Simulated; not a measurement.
# InTe: response to strain

Aim: deform InTe (equal xy, yz and zx engineering shear strains of +2 %) and compute stress, forces and field gradients with LAPW, PAW and all-electron datasets made for the crystal.

Program: an electronic-structure code. Level of theory: DFT PBEsol, scalar-relativistic. These are calculated values, not measurements.

### 1 The structure to begin with

Symmetry: Fm-3m, No. 225, cubic system. Conventional cell: a = 5.770 Å, b = 5.770 Å, c = 5.770 Å, α = 90.00°, β = 90.00°, γ = 90.00°. In (site symmetry m-3m) is surrounded by 6 Te at 2.88 to 2.89 Å. Te (site symmetry m-3m) has 6 In at 2.88 to 2.89 Å as nearest neighbours.

As a file:

```xyz
2
Lattice="0.0000 2.8850 2.8850 2.8850 0.0000 2.8850 2.8850 2.8850 0.0000" Properties=species:S:1:pos:R:3 pbc="T T T"
In    0.0000    0.0000    0.0000
Te    2.8850    2.8850    2.8850
```

Atoms are numbered in the order of the input: In1, Te2.

### 2 After the deformation

Space group Fm-3m before, R-3m after.

### 3 All-electron LAPW

File input.yaml:

```yaml
crystal:
  lattice:
    - [0.0577, 2.91385, 2.91385]
    - [2.91385, 0.0577, 2.91385]
    - [2.91385, 2.91385, 0.0577]
  atoms:
    - { symbol: In, position: [0.0, 0.0, 0.0] }
    - { symbol: Te, position: [0.5, 0.5, 0.5] }
kpoints:
  mp_grid: { grid: [10, 10, 10] }
  band_path:
    path:
      - [0.0, 0.0, 0.0]
      - [0.5, 0.5, 0.5]
      - [0.2451701269, 0.5, 0.7548298731]
      - [-0.2451701269, 0.2451701269, 0.5]
      - [0.0, 0.0, 0.5]
      - [0.0, 0.0, 0.0]
      - [-0.3725850634, 0.0, 0.3725850634]
      - [0.0, 0.3725850634, 0.6274149366]
      - [0.0, 0.5, 0.5]
    npoints: 5
scf:
  occupations: { method: fermi_dirac, width: 0.03 }
hamiltonian:
  xc: pbesol
  pseudopotentials: { kind: all_electron, lapw: { basis_error: 0.0005 } }
output:
  forces: true
  stress: true
  eigenvalues: true
```

Run with:

```sh
> dft run input.yaml --threads 1 --pin off --max-ram 3072MiB --backend cpu --events-out ev --progress --plain --runs-dir out
```

What it wrote, shortened:

```text
LAPW: plane waves up to 8.168 Å⁻¹, error target 5.0e-4 eV per atom; small_component_spin mean_spin; In in spheres of 1.454 Å, 21 of its electrons in bands, Dirac shells []; Te in spheres of 1.431 Å, 24 of its electrons in bands, Dirac shells []
[...]
Pseudopotentials: kind: all_electron
Pseudopotential: In, LAPW, valence charge 21, Koelling and Harmon's equation, gaussian nucleus
Pseudopotential: Te, LAPW, valence charge 24, Koelling and Harmon's equation, gaussian nucleus
Functional definition: PBEsol
[...]
Crystal: 2 atoms, lattice volume = 48.011 Å³
Basis set: ecut = 254.20175222463808 eV, 435 PW (Γ), exchange–correlation at level 2
Bands: 27, of which v1, the nominal top of the filled ones, is band 23 counted from 1 (22 counted from 0)
Symmetry: 12 space group operations
Space group: R-3m (ITA 166), of the structure as read, at distance tolerance 3.6e-5 Å
k-points: 116 of 1000
[...]
SCF iter   1: F=—  HF=-344779.732522 eV  |F-HF|=—  |Δ(HF+E_count)|=         —  Δρ=1.38e-2  dr2=1.26e-1  ethr=2.80e-4  ⟨swp⟩=3.0  Hψ=20643  notcnv=0
[...]
SCF iter   9: F=-344779.673316 eV  HF=-344779.673316 eV  |F-HF|=3.49e-9  |Δ(HF+E_count)|=   3.68e-8  Δρ=5.94e-6  dr2=2.60e-8  ethr=4.06e-10  ⟨swp⟩=2.0  Hψ=9121  notcnv=0
[...]
NSCF: frozen V_eff on 41 k-points
SCF converged after 9 iterations
Free energy (F): -344779.673316 eV
[...]
E sigma→0 (E₀):  -344779.672609 eV
Entropy (-TS):   -0.001414 eV (-0.707 meV/atom)
Fermi energy:    16.525872 eV
[...]
--- Forces (eV/Å), atoms counted from 1 ---
  atom   1  In     0.00000000     0.00000000     0.00000000
  atom   2  Te     0.00000000     0.00000000     0.00000000
[...]
--- Stress (GPa, compression-positive) ---
       15.603716      -0.377330      -0.377330
       -0.377330      15.603716      -0.377330
       -0.377330      -0.377330      15.603716
  P = ⅓ Tr σ = 15.6037 GPa (156.037 kbar)
--- Band table (eV; the first three rows and the last of 116) ---
  k-point 0: bands = ["-143.5631", "-99.4427", "-93.6785", "-93.6696", "-93.6696", "-57.9744", "-57.9744", "-57.9709", "-21.1490", "-21.1490", "-21.1423", "-21.1332", "-21.1332", "1.2499", "1.2499", "1.2858", "1.2932", "1.2932", "2.0988", "14.0523", "14.4135", "14.4135", "15.0634", [...]
[...]
```

Run time: 37 s. Hardware: 1 thread of Intel Xeon Platinum 8375C at 2.90GHz (Ice Lake), shared host; peak memory 0.64 GiB.

In short: pressure 15.60 GPa; no gap.

### 4 PAW on the default files

File input.yaml:

```yaml
crystal:
  lattice:
    - [0.0577, 2.91385, 2.91385]
    - [2.91385, 0.0577, 2.91385]
    - [2.91385, 2.91385, 0.0577]
  atoms:
    - { symbol: In, position: [0.0, 0.0, 0.0] }
    - { symbol: Te, position: [0.5, 0.5, 0.5] }
kpoints:
  mp_grid: { grid: [10, 10, 10] }
scf:
  occupations: { method: fermi_dirac, width: 0.03 }
hamiltonian:
  xc: pbesol
  pseudopotentials: { kind: paw }
output:
  forces: true
  stress: true
  eigenvalues: true
  efg: { contact_densities: true }
```

Run with:

```sh
> dft run input.yaml --threads 1 --pin off --max-ram 3072MiB --backend cpu --events-out ev --progress --plain --runs-dir out
```

What it wrote, shortened:

```text
In, Te: output.efg is read without spin–orbit coupling, which moves field gradients at and beside such atoms by some per cent and up to a factor of two; PAW files take it under magnetization.noncollinear and magnetization.spin_orbit
[...]
Pseudopotentials: kind: paw
Pseudopotential: In, paw, valence charge 13, recommended cutoff 420 eV (normal)
Pseudopotential: Te, paw, valence charge 16, recommended cutoff 420 eV (normal)
[... 1 set-up line as earlier in the session ...]
[...]
Crystal: 2 atoms, lattice volume = 48.011 Å³
Basis set: ecut = 420 eV, 947 PW (Γ), exchange–correlation on 60×60×60 points (8 copies of the dense FFT grid, shifted against one another)
Bands: 19, of which v1, the nominal top of the filled ones, is band 15 counted from 1 (14 counted from 0)
[... 2 set-up lines as earlier in the session ...]
k-points: 116 of 1000
[...]
  atom   1  In     0.00000000     0.00000000    -0.00000000
  atom   2  Te     0.00000000    -0.00000000     0.00000000
[...]
--- Stress (GPa, compression-positive) ---
       15.585985      -0.378418      -0.378418
       -0.378418      15.585985      -0.378418
       -0.378418      -0.378418      15.585985
  P = ⅓ Tr σ = 15.5860 GPa (155.860 kbar)
--- PAW observables at the nuclei: V_zz in 10²¹ V/m², potentials from the cell's mean, atoms counted from 1 ---
  atom   1  In V_zz =    -0.387294   η = 0.0000   by run symmetry: allowed
            electrostatic potential = -7942.731423 V   contact ρ = 1131406.969951 e/Å³
  atom   2  Te V_zz =    +3.518888   η = 0.0000   by run symmetry: allowed
            electrostatic potential = -8652.504883 V   contact ρ = 1466658.149937 e/Å³
--- Band table (eV; the first three rows and the last of 116) ---
  k-point 0: bands = ["-24.3633", "-24.3633", "-24.3574", "-24.3471", "-24.3471", "-1.9579", "-1.9579", "-1.9219", "-1.9149", "-1.9149", "-1.1146", "10.8390", "11.2005", "11.2005", "11.8499", "18.1958", "18.6303", "18.6303", "18.8438"]
[...]
```

Run time: 6.3 s. Hardware: 1 thread of Intel Xeon Platinum 8375C at 2.90GHz (Ice Lake), shared host; peak memory 0.49 GiB.

Read from it: pressure 15.59 GPa; no gap; Vzz In1 -0.39 (η = 0.00), Te2 3.52 (η = 0.00) (10²¹ V/m²).

### 5 All-electron PAW on datasets made for the crystal

input.yaml, as its differences from that of step 4:

```diff
@@ -14,3 +14,3 @@
   xc: pbesol
-  pseudopotentials: { kind: paw }
+  pseudopotentials: { kind: all_electron, datasets: crystal }
 output:
```

Run with:

```sh
> dft run input.yaml --threads 1 --pin off --max-ram 3072MiB --backend cpu --events-out ev --progress --plain --runs-dir out
```

What it wrote, shortened:

```text
[...]
In, Te: output.efg is read without spin–orbit coupling, which moves field gradients at and beside such atoms by some per cent and up to a factor of two; PAW files take it under magnetization.noncollinear and magnetization.spin_orbit
[...]
[... 1 set-up line as earlier in the session ...]
Pseudopotential: In, paw, valence charge 21, recommended cutoff 260 eV (normal), Koelling and Harmon's equation, gaussian nucleus
Pseudopotential: Te, paw, valence charge 16, recommended cutoff 260 eV (normal), Koelling and Harmon's equation, gaussian nucleus
[... 1 set-up line as earlier in the session ...]
[...]
Crystal: 2 atoms, lattice volume = 48.011 Å³
Basis set: ecut = 260 eV, 465 PW (Γ), exchange–correlation on 48×48×48 points (8 copies of the dense FFT grid, shifted against one another)
Bands: 14, of which v1, the nominal top of the filled ones, is band 10 counted from 1 (9 counted from 0)
[...]
  atom   1  In    -0.00000000    -0.00000000    -0.00000000
  atom   2  Te     0.00000000     0.00000000    -0.00000000
[...]
--- Stress (GPa, compression-positive) ---
       15.603479      -0.377261      -0.377261
       -0.377261      15.603479      -0.377261
       -0.377261      -0.377261      15.603479
  P = ⅓ Tr σ = 15.6035 GPa (156.035 kbar)
  It holds what live shells' own plane waves past their cutoff add
--- PAW observables at the nuclei: V_zz in 10²¹ V/m², potentials from the cell's mean, atoms counted from 1 ---
  atom   1  In V_zz =    -0.383547   η = 0.0000   by run symmetry: allowed
            electrostatic potential = -7940.734272 V   contact ρ = 1131337.023634 e/Å³
  atom   2  Te V_zz =    +3.496492   η = 0.0000   by run symmetry: allowed
            electrostatic potential = -8650.487472 V   contact ρ = 1466483.990998 e/Å³
--- Band table (eV; the first three rows and the last of 116) ---
  k-point 0: bands = ["1.2499", "1.2499", "1.2860", "1.2933", "1.2933", "2.0988", "14.0523", "14.4134", "14.4134", "15.0634", "21.4076", "21.8421"]
[...]
```

Run time: 13 s. Hardware: 1 thread of Intel Xeon Platinum 8375C at 2.90GHz (Ice Lake), shared host; peak memory 0.61 GiB.

Result: pressure 15.60 GPa; no gap; Vzz In1 -0.38 (η = 0.00), Te2 3.50 (η = 0.00) (10²¹ V/m²).

### 6 Side by side

Stress (GPa, compression positive):

| method | xx | yy | zz | yz | xz | xy |
| --- | --- | --- | --- | --- | --- | --- |
| LAPW | 15.60 | 15.60 | 15.60 | -0.38 | -0.38 | -0.38 |
| PAW | 15.59 | 15.59 | 15.59 | -0.38 | -0.38 | -0.38 |
| crystal datasets | 15.60 | 15.60 | 15.60 | -0.38 | -0.38 | -0.38 |

| method | pressure (GPa) | Vzz In1 (10²¹ V/m²) | Vzz Te2 (10²¹ V/m²) | SCF cycles, all passes |
| --- | --- | --- | --- | --- |
| LAPW | 15.60 | – | – | 9 |
| PAW | 15.59 | -0.39 | 3.52 | 6 |
| crystal datasets | 15.60 | -0.38 | 3.50 | 9 |

### 7 Outcome

| quantity | value |
| --- | --- |
| pressure | LAPW 15.60, PAW 15.59, crystal datasets 15.60 GPa |
| largest shear or deviatoric stress (LAPW) | 0.38 GPa |

**Reading.** The largest part of the stress beyond the pressure is 0.38 GPa in size; the atoms are carried along and not relaxed. No run of the undeformed cell stands beside it, so the pressure holds what the given cell had before the change. PAW: stress within 0.02 GPa of LAPW. Crystal datasets: stress within 0.01 GPa of LAPW. Spin-orbit coupling is left out, though the cell holds Te; in elements this heavy it can shift bands and gaps by tenths of an eV.
